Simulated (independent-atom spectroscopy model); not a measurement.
**KAs: photoelectron survey**

Material: KAs, density 3.007 g/cm³ (from a DFT-relaxed cell). Simulated without chemical shifts from Dirac-Slater cross sections, dipole angular factors and TPP-2M paths; analyser transmission is flat. The TPP-2M gap parameter is set to 0, which shortens the paths if the solid is an insulator. Listed are full shells bound by more than 14 eV, with kinetic energy above 150 eV and area above 1 % of the strongest (a doublet is listed only if both partners pass the cuts on binding and kinetic energy, and then whole if its stronger partner passes 1 %); Auger lines and the 2s levels of N, O and F are left out, and shallow levels are bands in real solids.

Conditions: photon energy 1486.7 eV, 54.7° between source and analyser.

```tsv
binding energy (eV)	assignment	relative intensity
18.3	K 3p	14.4
34.8	K 3s	11.3
41.7	As 3d	71.1
141.2	As 3p3/2	100.0
146.2	As 3p1/2	51.8
204.7	As 3s	47.9
294.6	K 2p3/2	88.4
297.3	K 2p1/2	45.3
378.6	K 2s	74.2
```

Question: How do the shares of the listed intensity compare with the atomic fractions?

Answer: As: 53.7 % of the intensity, 50.0 % of the atoms; K: 46.3 % of the intensity, 50.0 % of the atoms. Subshell cross sections and mean free paths differ from peak to peak.
